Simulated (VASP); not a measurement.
A run of VASP 6.6.1 is set up as follows.

The input INCAR:

```
SYSTEM = MgNiGe
  ALGO = Normal
  EDIFF = 1E-7
  EDIFFG = -0.005
  ENCUT = 600
  GGA = PS
  IBRION = 2
  ISIF = 3
  ISMEAR = 1
  KPAR = 4
  LASPH = .True.
  LCHARG = .False.
  LREAL = .False.
  LWAVE = .False.
  NELM = 80
  NSW = 90
  PREC = Accurate
  SIGMA = 0.1
```

File KPOINTS:

```
k-points
0
Gamma
  6 10 6
  0 0 0
```

Contents of POSCAR:

```
MgNiGe                                  
1.0
    6.4229952771     -0.0000000000      0.0000000000
   -0.0000000000      4.0526344161      0.0000000000
    0.0000000000      0.0000000000      6.8467342338
  Mg              Ni              Ge            
     4     4     4
Direct
     0.0038591429177705    0.2500000000000000    0.6879250395944871
     0.4961408570822295    0.7500000000000000    0.1879250395944872
     0.5038591429177706    0.2500000000000000    0.8120749604055129
     0.9961408570822294    0.7500000000000000    0.3120749604055129
     0.3448026284021007    0.2500000000000000    0.4453482134546329
     0.1551973715978993    0.7500000000000000    0.9453482134546329
     0.8448026284021006    0.2500000000000000    0.0546517865453671
     0.6551973715978994    0.7500000000000000    0.5546517865453671
     0.2085956763342328    0.2500000000000000    0.1182099372797630
     0.2914043236657673    0.7500000000000000    0.6182099372797630
     0.7085956763342329    0.2500000000000000    0.3817900627202370
     0.7914043236657671    0.7500000000000000    0.8817900627202370
```

Potentials or basis: VASP PAW PBE potentials, release 64 (Mg, Ni, Ge_d).

The run is started by

```console
$ cat potpaw_PBE.64/Mg/POTCAR potpaw_PBE.64/Ni/POTCAR potpaw_PBE.64/Ge_d/POTCAR > POTCAR
$ mpirun -np 4 vasp_std > vasp.out
```

Task: What does it give for the relaxed cell?

Result: a = 6.422 Å, b = 4.051 Å, c = 6.846 Å, α = 90.00°, β = 90.00°, γ = 90.00°.

Task: What does it give for the relaxed volume?

Result: 14.84 Å³/atom.

Task: What does it give for the space group after relaxing (to 0.05 Å)?

Result: Pnma (No. 62).

Final structure:
```
CELL_PARAMETERS angstrom
6.42176 0.00000 0.00000
0.00000 4.05081 0.00000
0.00000 0.00000 6.84645
ATOMIC_POSITIONS crystal
Mg 0.00394 0.25000 0.68799
Mg 0.49606 0.75000 0.18799
Mg 0.50394 0.25000 0.81201
Mg 0.99606 0.75000 0.31201
Ni 0.34485 0.25000 0.44531
Ni 0.15515 0.75000 0.94531
Ni 0.84485 0.25000 0.05469
Ni 0.65515 0.75000 0.55469
Ge 0.20860 0.25000 0.11818
Ge 0.29140 0.75000 0.61818
Ge 0.70860 0.25000 0.38182
Ge 0.79140 0.75000 0.88182
```

Caveat: the PAW data sets were made with another functional, which shifts forces and pressure a little. Spin polarisation is off, so any magnetic state and its effect on volume and gap are missing.

Timing: the PBEsol cell relaxation behind this (12 atoms in its input) needed 14 min of wall time on 4 MPI ranks of Intel Xeon Platinum 8488C (Sapphire Rapids). The host was shared with other jobs.
